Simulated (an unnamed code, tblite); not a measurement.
# CaCl₂ with GFN1-xTB from a Python script

These are simulated results from tblite 0.8.0, not measurements. The cell began as a measured structure and was relaxed with r2SCAN in plane waves (unnamed code). All runs are without spin polarisation.

The symmetry is Pnnm (No. 58, orthorhombic); conventional cell a = 6.247 Å, b = 6.492 Å, c = 4.153 Å, 28.07 Å³ an atom. Ca has 6 Cl at 2.74–2.75 Å; Cl has 3 Ca at 2.74–2.75 Å.

tblite solves periodic systems at the zone centre alone, so the script builds a cluster of 2×2×2 conventional cells (48 atoms), which folds in a coarse mesh of k points.

The script, run.py:

```python
import json
from ase import Atoms
from ase.build import make_supercell
from ase.units import Bohr, GPa, Hartree
from tblite.interface import Calculator

atoms = Atoms(['Ca', 'Ca', 'Cl', 'Cl', 'Cl', 'Cl'],
              cell=[[6.2469995, 0.0, 0.0], [0.0, 6.49207539, 0.0], [0.0, 0.0, 4.15321829]],
              scaled_positions=[[0.0, 0.0, 0.0], [0.5, 0.5, 0.5], [0.27217784, 0.332463507, 0.0], [0.72782216, 0.667536493, 0.0], [0.77217784, 0.167536493, 0.5], [0.22782216, 0.832463507, 0.5]],
              pbc=True)
cluster = make_supercell(atoms, [[2, 0, 0], [0, 2, 0], [0, 0, 2]])
calc = Calculator('GFN1-xTB', cluster.numbers, cluster.positions / Bohr, lattice=cluster.cell[:] / Bohr, periodic=cluster.pbc)
calc.set('temperature', 0.02 / Hartree)
calc.set('max-iter', 150)
res = calc.singlepoint()
levels = res.get('orbital-energies') * Hartree
nv = round(res.get('orbital-occupations').sum() / 2)
cells = len(cluster) // len(atoms)
out = {'energy_per_cell': res.get('energy') * Hartree / cells, 'homo': levels[nv - 1], 'lumo': levels[nv],
       'stress': (-res.get('virial') * Hartree / cluster.get_volume() / GPa).tolist(), 'charges': res.get('charges')[:len(atoms)].tolist(), 'electrons': 2 * nv / cells}
json.dump(out, open('results.json', 'w'))
for key, value in out.items():
    print(key, value)
```

Command: `python run.py`.

What it printed:

```
------------------------------------------------------------
  cycle        total energy    energy error   density error
------------------------------------------------------------
      1     -145.5100536232  -1.4533016E+02   6.9768742E-01
      2     -148.3477311647  -2.8376775E+00   4.1931646E-01
      3     -148.6802802408  -3.3254908E-01   2.4006008E-01
      4     -148.8338355068  -1.5355527E-01   5.4471486E-02
      5     -148.8654978048  -3.1662298E-02   3.7867691E-02
      6     -148.8984056075  -3.2907803E-02   1.9214747E-03
      7     -148.8984846492  -7.9041668E-05   6.1380500E-05
      8     -148.8984846599  -1.0760317E-08   5.0930486E-05
      9     -148.8984847065  -4.6601258E-08   2.7964847E-06
------------------------------------------------------------

energy_per_cell -506.466768224034
homo -17.478838099408417
lumo -15.077877294709072
stress [[-4.02145458762737, 2.06517595440158e-05, 2.4013067951933877e-05], [2.065175954432729e-05, -4.760243316832085, 2.2420780741953996e-05], [2.4013067951981615e-05, 2.2420780742032194e-05, -4.840479168885717]]
charges [0.33410190781579185, 0.333930595385618, -0.1670205237356965, -0.1670007268221082, -0.16702301710803294, -0.16702453131072637]
electrons 32.0
```

The cycle table is in hartree for the whole cluster, and the lines after it are in eV (the energy for one cell). The printed stress is in GPa and positive in compression, and the pressure is its mean diagonal.

GFN1-xTB gives a gap of 2.40 eV. On the same cell, plane-wave PBE (unnamed code, 4×4×6 k points and the special points) gives a gap of 5.44 eV and r2SCAN a gap of 6.02 eV; on shared hosts these took about 13 and 27 core-seconds on the 6-atom cell. Semilocal gaps usually lie below measured ones. xTB was fitted to molecules, so gaps, charges and pressures of solids can be far off, and the gap also depends on the size of the cluster.

The same script was run on cells scaled at fixed shape and fractional coordinates:

| volume (Å³/atom) | energy (meV/atom) | pressure (GPa, positive in compression) | gap (eV) |
| --- | --- | --- | --- |
| 24.70 | -73.1 | -2.03 | 2.81 |
| 26.39 | -43.0 | -3.57 | 2.59 |
| 28.07 | 0.0 | -4.54 | 2.40 |
| 29.76 | 51.2 | -5.15 | 2.23 |
| 31.44 | 107.6 | -5.54 | 2.07 |

The minimum lies beyond the smallest of these volumes.

xTB was fitted mostly to molecules, and a small cluster samples few k points, so gaps, pressures and kinks along a curve can be far from a solid's.
